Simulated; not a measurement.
# Two self-consistent states of NiF2

An SCF can end in more than one state. Here NiF2, a database structure at a slightly changed volume, is run from each state found earlier: which lies lowest, and what else changes?

Program: an electronic-structure code. Level of theory: DFT, PBE, plane waves, PAW. These are calculated values, not measurements.

## Step 1: The system as given

The structure is tetragonal, space group P4_2/mnm (No. 136). Conventional cell: a = 4.659 Å, b = 4.659 Å, c = 3.090 Å, α = 90.00°, β = 90.00°, γ = 90.00°. Around Ni (site symmetry mmm) lie 6 F at 1.98 to 2.03 Å. F (site symmetry m2m) has 3 Ni at 1.98 to 2.03 Å as nearest neighbours.

The coordinates stand in the input below.

The states: A, Ni1 down, Ni2 up (collinear spin); B, Ni1 up, Ni2 up (collinear spin). Each run reads its own saved solution as saved_state.

## Step 2: State A: the run

The input, input.yaml:

```yaml
crystal:
  lattice:
    - [4.6586672, 0.0, 0.0]
    - [0.0, 4.6586672, 0.0]
    - [0.0, 0.0, 3.08968083]
  atoms:
    - { symbol: Ni, position: [0.0, 0.0, 0.0] }
    - { symbol: Ni, position: [0.5, 0.5, 0.5] }
    - { symbol: F, position: [0.3012, 0.3012, 0.0] }
    - { symbol: F, position: [0.1988, 0.8012, 0.5] }
    - { symbol: F, position: [0.6988, 0.6988, 0.0] }
    - { symbol: F, position: [0.8012, 0.1988, 0.5] }
  symmetry: { detect: false, time_reversal: true }
kpoints:
  mp_grid: { grid: [5, 5, 8], shift: [0, 0, 0] }
  band_path:
    path:
      - [0.0, 0.0, 0.0]
      - [0.0, 0.5, 0.0]
      - [0.5, 0.5, 0.0]
      - [0.0, 0.0, 0.0]
      - [0.0, 0.0, 0.5]
      - [0.0, 0.5, 0.5]
      - [0.5, 0.5, 0.5]
      - [0.0, 0.0, 0.5]
      - [0.0, 0.5, 0.0]
      - [0.0, 0.5, 0.5]
      - [0.5, 0.5, 0.0]
    npoints: 6
magnetization:
  spin_polarized: true
scf:
  occupations: { method: gaussian, width: 0.0464 }
  lower_state_search: "off"
  max_iter: 200
hamiltonian:
  pseudopotentials: { kind: paw }
  xc: pbe
basis:
  ecutwfc: 420
  fft_grid_basis: typed
output:
  forces: true
  stress: true
  eigenvalues: true
  bader: true
  populations: true
  elf: true
  write_potential: true
  volumetric_format: npy
  dos:
    e_range: [-12, 8]
    de: 0.05
    projected: { site_lists: { F: [F], Ni: [Ni] } }
checkpoint:
  read: saved_state
```

## Step 4: Run from state B

Changes to input.yaml since step 2:

```diff
@@ -6,4 +6,4 @@
   atoms:
-    - { symbol: Ni, position: [0.0, 0.0, 0.0] }
-    - { symbol: Ni, position: [0.5, 0.5, 0.5] }
+    - { symbol: Ni, position: [0.0, 0.0, 0.0], spin: 2.0 }
+    - { symbol: Ni, position: [0.5, 0.5, 0.5], spin: 2.0 }
     - { symbol: F, position: [0.3012, 0.3012, 0.0] }
@@ -12,19 +12,4 @@
     - { symbol: F, position: [0.8012, 0.1988, 0.5] }
-  symmetry: { detect: false, time_reversal: true }
 kpoints:
   mp_grid: { grid: [5, 5, 8], shift: [0, 0, 0] }
-  band_path:
-    path:
-      - [0.0, 0.0, 0.0]
-      - [0.0, 0.5, 0.0]
-      - [0.5, 0.5, 0.0]
-      - [0.0, 0.0, 0.0]
-      - [0.0, 0.0, 0.5]
-      - [0.0, 0.5, 0.5]
-      - [0.5, 0.5, 0.5]
-      - [0.0, 0.0, 0.5]
-      - [0.0, 0.5, 0.0]
-      - [0.0, 0.5, 0.5]
-      - [0.5, 0.5, 0.0]
-    npoints: 6
 magnetization:
```

(Steps that only read results are left out.)

What does the calculation give? Wanted: for each run, free energy; largest site moment; size of the net moment; gap; pressure; largest force.

As calculated:

| state | free energy (meV/atom) | largest site moment (μB) | size of the net moment (μB/cell) | gap (eV) | pressure (GPa) | largest force (eV/Å) | SCF cycles |
| --- | --- | --- | --- | --- | --- | --- | --- |
| A | 0.0 | 1.59 | 0.00 | 1.38 | 3.0 | 0.13 | 11 |
| B | 21.5 | 1.67 | 4.00 | 0.79 | 3.8 | 0.18 | 11 |

State A lies lowest, 21.5 meV per atom under state B. Gaps that take in a band path and gaps read on the mesh alone aren't sampled alike. At the same volume their pressures differ by 0.8 GPa. Every run converged, so convergence alone does not show that a state is the lowest.

Keep in mind: gaps of Fe, Co and Ni magnets can come out low on these datasets.

Of two timed runs behind this (inputs of 6 atoms), the shorter needed 49 s of wall time and the longer 1.9 min, on one thread (processor not recorded). The program was a development build.
